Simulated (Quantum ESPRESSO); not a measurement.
FeI2 under changes of volume

One of the cells (31.804 Å³/atom); the others are scaled copies at fixed shape and fractional positions:

```
I Fe
1.0
     4.04000    0.00000    0.00000
    -2.02000    3.49874    0.00000
     0.00000    0.00000    6.75000
I Fe
2 1
Direct
  0.66667 0.33333 0.75000
  0.33333 0.66667 0.25000
  0.00000 0.00000 0.00000
```

- Program: Quantum ESPRESSO 7.5
- Functional: LDA
- Potentials or basis: GBRV 1.5 LDA
- Cutoff: 762 eV
- Density cutoff: 6095 eV
- k mesh: 8 × 8 × 4
- Occupations: fermi-dirac, width 0.05 eV
- Spin: collinear spin, ferromagnetic start
- Starting moments: [0.0, 0.0, 3.0] μB

```tsv
volume (Å³/atom)	energy over the lowest point (meV/atom)	pressure (GPa)	largest force (eV/Å)
29.895	0.00	-3.6	0.617
30.531	15.98	-4.3	0.710
31.167	?	?	?
31.804	55.03	-5.4	0.874
32.440	77.51	-5.8	0.945
33.076	101.57	-6.2	1.010
33.712	127.00	-6.5	1.070
```

Task: What does the run at 31.167 Å³/atom give?

Result: Energy over the lowest point 34.41 meV/atom; pressure -4.9 GPa; largest force 0.796 eV/Å.

Worked out: A Birch-Murnaghan fit of order 3 (a polynomial in V^(-2/3)) to the other rows has no minimum within the range. It gives 34.42 meV/atom at 31.167 Å³/atom, against the run's 34.41, and -dE/dV = -4.9 GPa, against -4.9.

Energies are extrapolated to zero smearing.

Caveats: the cell's inner coordinates are idealised or old, which leaves forces on the atoms.

Time and hardware: 7 timed runs behind this (LDA single point; inputs of 3 atoms) took 91 to 98 s of wall time each (median 96 s), on 2 MPI ranks of Arm Neoverse V2. Launch command: `OMP_NUM_THREADS=1 mpirun -n 2 pw.x -nk 2 -in pw.in > pw.out`. The hosts were shared with other jobs, which can slow a run.
